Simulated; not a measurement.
The system is FeI2.

```
I Fe
1.0
     4.04000    0.00000    0.00000
    -2.02000    3.49874    0.00000
     0.00000    0.00000    6.75000
I Fe
2 1
Cartesian
  2.0200 1.1662 5.0625
  0.0000 2.3325 1.6875
  0.0000 0.0000 0.0000
```

```yaml
Program: an electronic-structure code
Task: relaxation of cell and atoms
Functional: revPBE
Potentials_or_basis: built-in PAW
Cutoff: "420 eV (not typed: the program's choice for these potentials)"
k_mesh: 8 × 8 × 4
Occupations: fermi-dirac, width 0.05 eV
Spin: collinear spin, ferromagnetic start
Starting_moments: "[0.0, 0.0, 3.0] μB"
```

At the start: volume 31.80 Å³/atom.

Question: Where does the relaxation end?

Answer: It ends after 21 steps and the volume is 43.62 Å³/atom (+37.2 %); space group P-3m1 (No. 164, to 0.05 Å); moment 4.00 μB per cell.

The path:
| step | energy change (eV) | largest force (eV/Å) | volume (Å³) |
| --- | --- | --- | --- |
| 1 | 0.0000 | 0.5230 | 95.41 |
| 2 | -0.0687 | 0.3422 | 101.78 |
| 3 | -0.1083 | 0.0358 | 104.09 |
| 4 | -0.1276 | 0.0619 | 108.53 |
| 5 | -0.1289 | 0.0100 | 112.50 |
| 6 | -0.1311 | 0.0066 | 110.53 |
| 7 | -0.1311 | 0.0012 | 110.72 |
| 8 | -0.1411 | 0.0025 | 110.72 |
| 9 | -0.1482 | 0.0207 | 113.65 |
| 10 | -0.1546 | 0.0318 | 118.69 |
| 11 | -0.1547 | 0.0033 | 123.12 |
| 12 | -0.1556 | 0.0059 | 121.51 |
| 13 | -0.1557 | 0.0014 | 121.62 |
| 14 | -0.1556 | 0.0004 | 121.80 |
| 15 | -0.1592 | 0.0009 | 121.80 |
| 16 | -0.1601 | 0.0083 | 123.44 |
| 17 | -0.1613 | 0.0023 | 127.98 |
| 18 | -0.1601 | 0.0336 | 132.74 |
| 19 | -0.1611 | 0.0094 | 130.49 |
| 20 | -0.1610 | 0.0007 | 130.86 |
| 21 | -0.1626 | 0.0004 | 130.86 |

Final structure:
```
I Fe
1.0
     4.09457    0.00000    0.00000
    -2.04729    3.54600    0.00000
     0.00000    0.00000    9.01311
I Fe
2 1
Direct
  0.66667 0.33333 0.82106
  0.33333 0.66667 0.17894
  0.00000 0.00000 0.00000
```

Caveat: the volume moved by over 15 %; the plane-wave basis is chosen anew once the cell has moved, so the energies of steps on either side of that aren't comparable; this functional lacks dispersion, which binds the layers, so the pressure and a relaxed spacing across them are unreliable, and here the layers came unbound; the volume moved by +37 % from the deposited cell, more than functionals usually miss; the PAW data sets come from PBE, with cores solved anew for the run's functional, which leaves a small shift of forces and pressure.

Timing: the revPBE cell relaxation behind this (3 atoms in its input) took 2.7 min of wall time on 2 threads of Intel Xeon Platinum 8259CL (Skylake/Cascade Lake), with a peak memory of 0.65 GiB. Command: `dft run input.yaml --threads 2 --pin off --max-ram 5632MiB --backend cpu --events-out ev --progress --plain --runs-dir out`. The host was shared, and the program was a development build.
